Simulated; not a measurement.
B2H6 on a (111) slab of ZrO2 (Fm-3m (No. 225)), 9 planes, outer planes O (top) and O (bottom), 1 a cell of 44.8 Å², relaxed and still whole (its atoms last):

```xyz
44
Lattice="7.1949 0.0000 0.0000 -3.5975 6.2310 0.0000 0.0000 0.0000 28.2633" Properties=species:S:1:pos:R:3 pbc="T T T"
O     1.7987    3.1155    8.0000
O     3.5975    0.0000    8.0000
O    -1.7987    3.1155    8.0000
O     0.0000    0.0000    8.0000
Zr    1.7987    1.0385    8.7343
Zr    0.0000    4.1540    8.7343
Zr    5.3962    1.0385    8.7343
Zr    3.5975    4.1540    8.7343
O     3.5975    2.0770    9.4687
O     1.7987    5.1925    9.4687
O     0.0000    2.0770    9.4687
O    -1.7987    5.1925    9.4687
O     3.5975    4.1540   10.9373
O     5.3962    1.0385   10.9373
O     0.0000    4.1540   10.9373
O     1.7987    1.0385   10.9373
Zr    3.5990    2.0759   11.6501
Zr    1.7965    5.1907   11.6653
Zr    0.0007    2.0791   11.6734
Zr   -1.7964    5.1917   11.6705
O    -1.7611    3.1257   12.4361
O    -0.0133    0.0069   12.3765
O     1.7657    3.1337   12.4124
O     3.6074   -0.0344   12.4296
O    -1.8691    5.2373   13.8417
O     0.0319    2.0086   13.8744
O     1.8685    5.1997   13.8635
O     3.5795    2.0901   13.7541
Zr   -1.8214    3.1144   14.5918
Zr   -0.0141   -0.0036   14.5521
Zr    1.8363    3.0956   14.5686
Zr    3.5962    0.0177   14.5821
O    -0.0225    4.1716   15.3116
O     1.9182    1.0779   15.4144
O     3.6175    4.0546   15.4019
O     5.3063    1.0820   15.3567
B     8.7602    0.3050   18.9959
B     7.6628    0.7537   17.7219
H     7.4502    0.4061   18.9896
H     8.9749    0.6807   17.7499
H     9.1973    1.1525   19.7182
H     9.0671   -0.8445   19.1110
H     7.3083    1.8834   17.5736
H     7.2134   -0.1437   17.0538
```

All numbers below come from an electronic-structure code, DFT PBE+D3(BJ), scalar-relativistic, plane waves, PAW. Plane waves to 420 eV, a k mesh through Γ of 3×3×1 on the computed 44-atom cell and Gaussian smearing (0.05 eV); no spin polarisation. The cell repeats along c with a dipole correction in the vacuum.

It binds with 0.35 eV a molecule against the clean slab and the free molecule (no zero-point or thermal terms); its shortest contact is H–O 2.37 Å. Take first-order desorption with no barrier to adsorption, no reaction on the face and an assumed prefactor of 10^13 s⁻¹.

**Question.** How long does a molecule stay at 573 K?

**Answer.** τ = ν⁻¹·exp(E/k_BT) with k_BT = 0.0494 eV: E/k_BT = 7.1, so τ ≈ 1×10^-10 s. At about one hit a site a second (10⁻⁶ mbar) the coverage is near τ × 1 s⁻¹, so a layer needs more than atmospheric pressure.

**Question.** Where does its peak lie in a desorption experiment heated at 1 K/s?

**Answer.** The peak obeys E/(k_B·T_p²) = (ν/β)·exp(−E/k_BT_p). Solving gives T_p ≈ 130 K (E/k_BT_p = 31.4). An error of 0.1 eV in E moves it by about 37 K, and larger molecules have larger prefactors, which lowers it.

**Question.** Is this physisorption or chemisorption?

**Answer.** The tightest contact, H–Zr 2.51 Å, is 1.22 times the sum of covalent radii, and deformation and lateral interaction add up to +0.03 eV; about 0.02 e cross the plane between them. It lies between the two: closer or more distorted than a van der Waals contact, longer than a covalent bond.

The reference crystal is the fluorite-type form of ZrO2, which isn't its usual structure.

Wall time of the runs, where recorded: PBE+D3(BJ) cell relaxation (3 atoms), 1.8 s on 4 threads; PBE+D3(BJ) single point (3 runs, 8 to 44 atoms), 2.2 to 34 s each on 8 threads; PBE+D3(BJ) relaxation (4 runs, 8 to 44 atoms), 15 s to 20 min each on 4 to 8 threads. They ran on various Arm Neoverse and Intel Xeon processors. Launch command of the longest: `dft run input.yaml --threads 8 --pin off --max-ram 20480MiB --backend cpu --events-out ev --progress --plain --runs-dir out`. Each time covers all that its run computed. The hosts were shared, and the program was a development build.
